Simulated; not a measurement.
A point defect in GaN

Method: DFT PBE, scalar-relativistic, plane waves, PAW. Settings: 420 eV cutoff, 2×2×2 k-mesh, shifted by half a step, Gaussian smearing of 0.01 eV, collinear spin in charge 0 alone.

Host crystal, relaxed:

```xyz
4
Lattice="3.2184 0.0000 0.0000 -1.6092 2.7872 0.0000 0.0000 0.0000 5.2432" Properties=species:S:1:pos:R:3 pbc="T T T"
Ga    1.6092    0.9291    2.6170
Ga    0.0000    1.8581    5.2386
N     1.6092    0.9291    4.5923
N     0.0000    1.8581    1.9707
```

Supercell of 36 atoms, rows in host cell vectors: -1 1 1; -1 -2 1; 2 1 1. Atoms relax at the host's cell from a start displaced at random by 0.06 Å near the defect, so other minima may exist. The cell is small, so energies carry finite-size errors of tenths of an eV. The host's Kohn–Sham gap is 1.71 eV. Atoms are taken from and returned to the elements' standard states. Charged cells are corrected for image charges with the computed static dielectric tensor (mean 10.9) and aligned with the host's potential at far atoms (alignment terms reach 0.12 eV). No band-filling term is added, and the Fermi level counts from the host's valence band top.

Starting moments were lost in some runs.

The defect is a foreign atom on a Ga site at (0.667, 0.333, 0.499) of the host cell.

```tsv
charge	E_f at the valence band top (eV)	over the neutral state (eV)	moment (μB)	largest move (Å)	atoms near the site
0	1.02	0.00	0.00	0.09	1 N at 2.05 Å, 3 N at 2.06 Å
-1	1.16	0.14	0.00	0.08	3 N at 2.04 Å, 1 N at 2.06 Å
```

Among the charges computed the stable one is 0 at the valence band top, changing to -1 at 0.14 eV. In charge 0 the cell has partly filled bands: a level of the defect may be part filled, the carrier may sit in the host's bands, or levels may cross between the k points, so transitions that involve it are doubtful.

(1) Which element is it? Judge by the nearest distance in charge 0 and covalent radii.
A. Ti
B. Ca
C. Mg
D. Hf
E. Zr

Results:

(1) C. The nearest neighbour is N at 2.05 Å, and the summed covalent radii with N are 2.47 Å for Ca, 2.46 Å for Hf, 2.12 Å for Mg, 2.31 Å for Ti, 2.46 Å for Zr, so Mg fits best. Bonds can miss such sums by a tenth of an ångström or more.

Cost: 3 runs of about 16 core-minutes in all, on Intel Xeon Processor @ 2.70GHz (shared hosts).